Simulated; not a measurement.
# SrTl under compression and expansion

```cif
data_structure
_symmetry_space_group_name_H-M 'Pm-3m'
_symmetry_Int_Tables_number 221
_cell_length_a 4.0320
_cell_length_b 4.0320
_cell_length_c 4.0320
_cell_angle_alpha 90.000
_cell_angle_beta 90.000
_cell_angle_gamma 90.000
_cell_volume 65.55
loop_
_atom_site_label
_atom_site_type_symbol
_atom_site_symmetry_multiplicity
_atom_site_Wyckoff_symbol
_atom_site_fract_x
_atom_site_fract_y
_atom_site_fract_z
_atom_site_occupancy
Sr1 Sr 1 a 0.00000 0.00000 0.00000 1
Tl1 Tl 1 b 0.50000 0.50000 0.50000 1
```

The runs use the primitive cell with vectors (4.032, 0.000, 0.000), (0.000, 4.032, 0.000), (0.000, 0.000, 4.032) Å, to which the k mesh refers.

The cell is COD entry 1540774, as deposited and not checked against the literature; nothing was relaxed. It is an old determination, and later ones may differ.

Spin–orbit coupling is left out, though it moves levels of the heavy atoms by tenths of an eV or more.

Methods: DFT, PBE, all-electron LAPW, scalar-relativistic; DFT, PBE, PAW with the program's default frozen-core files, scalar-relativistic.

For LAPW: a Γ-centred 8×8×8 k mesh, Fermi–Dirac smearing of 0.05 eV, basis error target 0.5 meV/atom, no spin polarisation. PAW takes a cutoff of 420 eV at this cell. The runs share mesh, smearing and spin set-up. Plane-wave (PAW) pressures include the program's estimate of the Pulay term.

The cell above is scaled evenly, with fractional coordinates and shape held.

| V/V(cell) | V (Å³/atom) | P, LAPW (GPa) | P, PAW (GPa) | free energy over the lowest listed, PAW (meV/atom) |
| --- | --- | --- | --- | --- |
| 0.9405 | 30.824 | 4.02 | 4.02 | 43.8 |
| 0.9800 | 32.119 | 2.39 | 2.39 | 18.2 |
| 1.0000 | 32.774 | 1.69 | 1.69 | 9.8 |
| 1.0200 | 33.430 | 1.07 | 1.07 | 4.2 |
| 1.0600 | 34.741 | -0.01 | -0.01 | 0.0 |

What do Birch–Murnaghan fits to the pressures give?

LAPW: V0 = 34.73 Å³/atom, B0 = 26 GPa, B0′ = 4.6; PAW: V0 = 34.73 Å³/atom, B0 = 26 GPa, B0′ = 4.6.

PAW's V0 lies 0.00 % from the all-electron value and its B0 0.0 %. Symmetry fixes shape and coordinates here, so this is the relaxed modulus.

Run times: 10 timed runs behind this (inputs of 2 atoms) needed 5.2 to 41 s of wall time each (median 15 s), on one thread of Intel Xeon Platinum 8175M (Skylake/Cascade Lake). Launch command: `dft run input.yaml --threads 1 --pin off --max-ram 2048MiB --backend cpu --events-out ev --progress --plain --runs-dir out`. The hosts were shared, and the program was a development build.
